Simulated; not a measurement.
Runs of the program on TiRh. The structure is cubic, space group Pm-3m (No. 221). The conventional cell has a = 3.115 Å, b = 3.115 Å, c = 3.115 Å, α = 90.00°, β = 90.00°, γ = 90.00°. Rh (site symmetry m-3m) has 8 Ti at 2.70 Å as nearest neighbours. Ti (site symmetry m-3m) is surrounded by 8 Rh at 2.70 Å. The cell comes from a database or a generator and needn't be the stable form of this composition.

```csv
task,level,cell,k mesh,cutoff (eV),points for each segment of the path,atoms under strain,gap on the mesh (eV),pressure (GPa),relaxed volume (Å³/atom)
band structure,r2SCAN,as given,9 × 9 × 9,500,14,-,none,-4.5,-
relaxation of cell and atoms,BLYP,relaxed,9 × 9 × 9,420,-,-,none,0.0,(b)
elastic constants,LDA,as given,7 × 7 × 7,420,-,clamped,none,-13.4,-
relaxation of cell and atoms,revPBE,relaxed,9 × 9 × 9,420,-,-,none,0.0,(a)
band structure,BLYP,as given,9 × 9 × 9,420,14,-,none,6.3,-
```

Alike in all rows: potentials or basis built-in PAW; no spin polarisation; smearing fermi-dirac 0.05 eV.

Question: Estimate the missing entries.

Answer: (a) 15.28; (b) 15.64.

Caveats: the PAW data sets come from PBE, with cores solved anew for the run's functional, which leaves a small shift of forces and pressure; the plane-wave basis is chosen anew once the cell has moved, so the energies of steps on either side of that aren't comparable (some runs); the cell is more than 3 GPa from zero pressure, which shifts response properties (some runs); the elastic tensor has a negative eigenvalue, so either the cell is unstable as it stands or the mesh is too thin (some runs).

A k mesh can miss the band edges, and the runs leave out spin-orbit coupling on Rh.

A gap of «none» marks a metal or a gap under the smearing width.

Runs at the PBE level aren't shown here.

Wall-clock times with 2 atoms in the input: BLYP band structure, 1.2 s; revPBE cell relaxation, 2.6 s; r2SCAN band structure, 2.8 s; BLYP cell relaxation, 3.2 s; LDA elastic-constant run, 4.8 s. They ran on 2 threads of Arm Neoverse V1 or Arm Neoverse V2. Launch command: `dft run input.yaml --threads 2 --pin off --max-ram 5632MiB --backend cpu --events-out ev --progress --plain --runs-dir out`. The times give a sense of scale, and aren't a controlled comparison. The hosts were shared, so the times are rough. The program was a development build.
